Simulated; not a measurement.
LiIn: do energies and stresses tell the same story?

Level of theory: DFT r2SCAN, scalar-relativistic, plane waves, PAW.

Plane waves to 500 eV, a k mesh through Γ of 12×12×12 on the computed 4-atom cell and Gaussian smearing (0.10 eV); no spin polarisation.

Relaxed cell: Fd-3m, a = 6.828 Å, b = 6.828 Å, c = 6.828 Å, α = 90.00°, β = 90.00°, γ = 90.00°, 4 atoms in the primitive cell. Whether it is the stable form of this composition wasn't checked.

Energies at zero smearing and pressures from the stress tensor, at volumes with shape and atoms relaxed:
```csv
V (Å³/atom),E − E(first) (meV/atom),P (GPa)
18.701,0.00,2.79
19.298,-7.48,1.27
19.895,-9.74,-0.01
20.491,-7.67,-1.08
21.088,-1.96,-1.98
```

Problem. Check P = −dE/dV between neighbouring volumes, and get the bulk modulus from the pressures alone.

Solution. With 1 eV/Å³ = 160.2 GPa:
```
middle V (Å³/atom)  −ΔE/ΔV (GPa) mean P (GPa)
            18.999         2.008         2.032
            19.596         0.608         0.629
            20.193        -0.556        -0.545
            20.790        -1.533        -1.531
```

The two differ by 0.02 GPa at most. The mean of two end pressures misses the average over a step by about ΔV² P″/12, up to 0.02 GPa here; with that taken off 0.01 GPa remains. Around V = 19.895 Å³/atom, the two neighbours give B = −V ΔP/ΔV = 19.895 × 2.35 / 1.194 = 39.1 GPa, against B0 = 38.8 GPa from the Birch–Murnaghan fit of the energies.

Wall times with 4 atoms in the input, where recorded: r2SCAN single point (8 runs), 15 to 85 s each; r2SCAN cell relaxation, 63 s. They ran on one thread of Arm Neoverse V1. Launch command: `dft run input.yaml --threads 1 --pin off --max-ram 2560MiB --backend cpu --events-out ev --progress --plain --runs-dir out`. Each time covers all that its run computed. The hosts were shared, and the program was a development build.
